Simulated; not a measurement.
Crystal: GaGeTe.

```
CELL_PARAMETERS angstrom
2.03608 1.17553 12.00491
-2.03608 1.17553 12.00491
0.00000 -2.35107 12.00491
ATOMIC_POSITIONS crystal
Te 0.88637 0.88637 0.88637
Te 0.11363 0.11363 0.11363
Ge 0.67776 0.67776 0.67776
Ge 0.32224 0.32224 0.32224
Ga 0.74541 0.74541 0.74541
Ga 0.25459 0.25459 0.25459
```

The cell is a database's computed one.

```yaml
Program: an electronic-structure code
Task: relaxation of cell and atoms
Functional: PBEsol
Potentials_or_basis: built-in PAW
Cutoff: "420 eV (not typed: the program's choice for these potentials)"
k_mesh: 8 × 8 × 8
Occupations: fermi-dirac, width 0.05 eV
Spin: no spin polarisation
```

At the start: volume 28.73 Å³/atom.

Task: Where does the relaxation end?

Result: It ends after 6 steps and the volume is 27.55 Å³/atom (-4.1 %); space group R-3m (No. 166, to 0.05 Å).

Step by step:
| step | energy change (eV) | largest force (eV/Å) | volume (Å³) |
| --- | --- | --- | --- |
| 1 | 0.0000 | 0.0280 | 172.40 |
| 2 | -0.0101 | 0.0820 | 166.54 |
| 3 | -0.0154 | 0.0486 | 165.49 |
| 4 | -0.0170 | 0.0105 | 165.12 |
| 5 | -0.0170 | 0.0007 | 165.32 |
| 6 | -0.0158 | 0.0007 | 165.32 |

Final structure:
```
Te Ge Ga
1.0
     2.02570    1.16954   11.63006
    -2.02570    1.16954   11.63006
     0.00000   -2.33908   11.63006
Te Ge Ga
2 2 2
Direct
  0.88255 0.88255 0.88255
  0.11745 0.11745 0.11745
  0.67810 0.67810 0.67810
  0.32190 0.32190 0.32190
  0.74781 0.74781 0.74781
  0.25219 0.25219 0.25219
```

Caveat: the plane-wave basis is chosen anew once the cell has moved, so the energies of steps on either side of that aren't comparable; the PAW data sets come from PBE, with cores solved anew for the run's functional, which leaves a small shift of forces and pressure.

The PBEsol cell relaxation behind this (6 atoms in its input) took 1.9 min of wall time on 2 threads of Arm Neoverse V1, with a peak memory of 0.78 GiB. The command was `dft run input.yaml --threads 2 --pin off --max-ram 5632MiB --backend cpu --events-out ev --progress --plain --runs-dir out`. The host was shared, and the program was a development build.
